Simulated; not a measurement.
Method: DFT PBE, scalar-relativistic, plane waves, PAW. All cells share a 420 eV cutoff and Γ-centred k meshes spaced about 0.3 Å⁻¹ or finer (0.25 for metals, 2π included). No spin polarisation.

All energies are static (0 K, no zero-point motion).

Two forms of Re3B were relaxed alike.

1.

```xyz
4
Lattice="2.8343 0.0000 0.0000 -1.4172 2.4546 0.0000 0.0000 0.0000 7.4036" Properties=species:S:1:pos:R:3 pbc="T T T"
Re    0.0000    1.6364    5.9032
Re    0.0000    1.6364    1.5004
Re    0.0000    0.0000    3.7018
B     1.4172    0.8182    0.0000
```

2.

```xyz
4
Lattice="2.8417 0.0000 0.0000 -1.4209 2.4610 0.0000 0.0000 0.0000 7.3415" Properties=species:S:1:pos:R:3 pbc="T T T"
Re    1.4209    0.8203    0.0000
Re    0.0000    1.6407    5.1516
Re    0.0000    1.6407    2.1899
B     1.4209    0.8203    3.6707
```

Problem. Which is lower in energy, and by how much?

Solution. Cell 2 is lower, by 61 meV/atom. Cell 1 has space group P-6m2 (No. 187), 12.9 Å³/atom and no gap on its mesh; cell 2 has space group P-6m2 (No. 187), 12.8 Å³/atom and no gap. In cell 1, around Re on a site of symmetry 3m lie 3 B at 2.22 Å, 9 Re at 2.74–2.83 Å and 1 Re at 3.00 Å; around Re on a site of symmetry -6m2 lie 12 Re at 2.74–2.83 Å; around B lie 6 Re at 2.22 Å. In cell 2, Re on a site of symmetry -6m2 is surrounded by 12 Re at 2.74–2.84 Å; around Re on a site of symmetry 3m lie 3 B at 2.21 Å and 10 Re at 2.74–2.96 Å; around B lie 6 Re at 2.21 Å. Both come from trial cells of a structure search. A cell as deposited in COD, relaxed alike to Cmcm, lies 60 meV/atom below the lower of the two.

Spin–orbit coupling, which can matter for Re, is left out. Trial moments fell under 0.15 μB along the way in P-6m2; another start might hold them. With atoms moved at random, cell 1 and cell 2 came back.

Wall-clock times, where recorded: PBE single point (2 runs, 4 atoms), 4.9 to 5.1 s each on one thread; PBE cell relaxation (3 runs, 4 to 8 atoms), 21 to 87 s each on one thread; PBE phonon run, 2.6 min on 3 threads. They ran on Intel Xeon 6975P-C (Granite Rapids). Launch command of the longest: `dft run input.yaml --threads 3 --pin off --max-ram 7680MiB --backend cpu --events-out ev --progress --plain --runs-dir out`. Each time covers all that its run computed. The hosts were shared with other jobs. The program was a development build.
